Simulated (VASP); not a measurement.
Here is a VASP 6.6.1 calculation.

Contents of INCAR:

```
SYSTEM = MgSb
  PREC = Accurate
  ENCUT = 520
  EDIFF = 1E-7
  ISMEAR = 1
  SIGMA = 0.1
  LREAL = .FALSE.
  LASPH = .TRUE.
  NELM = 100
  ALGO = Normal
  ISIF = 2
  LWAVE = .FALSE.
  LCHARG = .FALSE.
  GGA = PE
  NBANDS = 10
```

KPOINTS

```
Automatic mesh
0
G
  7 7 7
  0 0 0
```

The input POSCAR:

```
MgSb
1.0
    0.0000000000      2.8943037458      2.8943037458
    2.8943037458      0.0000000000      2.8943037458
    2.8943037458      2.8943037458      0.0000000000
Mg Sb
1 1
Direct
    0.0000000000      0.0000000000      0.0000000000
    0.5000000000      0.5000000000      0.5000000000
```

Potentials or basis: VASP PAW PBE potentials, release 64 (Mg, Sb).

The run is started by

```sh
$ cat potpaw_PBE.64/Mg/POTCAR potpaw_PBE.64/Sb/POTCAR > POTCAR
$ mpirun -np 1 vasp_std > vasp.out
```

What does it give for the pressure?

4.3 GPa.

Predict the band gap on the k mesh.

none (metal or under the smearing width).

Spin-orbit coupling is left out, which matters for the levels of Sb.

Timing: the PBE single point behind this (2 atoms in its input) took 9.1 s of wall time on one MPI rank of Intel Xeon Platinum 8375C (Ice Lake). The host was shared with other jobs, which can slow a run.
